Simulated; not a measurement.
LaP, DFT, LDA, PAW with the program's default frozen-core files, scalar-relativistic, run on 1 thread of Intel(R) Xeon(R) Platinum 8259CL CPU @ 2.50GHz (Skylake/Cascade Lake) on a shared host.

The cell is COD entry 1538844, as deposited and not checked against the literature; nothing was relaxed.

Command: `dft run input.yaml --threads 1 --pin off --max-ram 2048MiB --backend cpu --events-out ev --progress --plain --runs-dir out`

```yaml
crystal:
  lattice:
    - [0.0, 3.0125, 3.0125]
    - [3.0125, 0.0, 3.0125]
    - [3.0125, 3.0125, 0.0]
  atoms:
    - { symbol: La, position: [0.0, 0.0, 0.0] }
    - { symbol: P, position: [0.5, 0.5, 0.5] }
kpoints:
  mp_grid: { grid: [10, 10, 10] }
  band_path:
    path:
      - [0.0, 0.0, 0.0]
      - [0.5, 0.0, 0.5]
      - [0.625, 0.25, 0.625]
      - [0.375, 0.375, 0.75]
      - [0.0, 0.0, 0.0]
      - [0.5, 0.5, 0.5]
      - [0.5, 0.25, 0.75]
      - [0.5, 0.0, 0.5]
    npoints: 5
scf:
  occupations: { method: fermi_dirac, width: 0.03 }
hamiltonian:
  xc: lda
  pseudopotentials: { kind: paw }
output:
  forces: true
  stress: true
  eigenvalues: true
  efg: { contact_densities: true }
```

Question: How large is the problem that the program sets up?

Answer: 47 irreducible k-points, 1067 plane waves at Γ, 12 bands.

Question: About how long does it take, and how much memory does it use?

Answer: 9.8 s of wall time for 6 SCF iterations, with a peak of 0.47 GiB. Times on shared machines scatter by tens of per cent.

Question: And the same cell and mesh by LAPW (all electrons), asked for forces, stress, eigenvalues and the same band path, on the same hardware?

Answer: 10 s, peak memory 0.33 GiB.
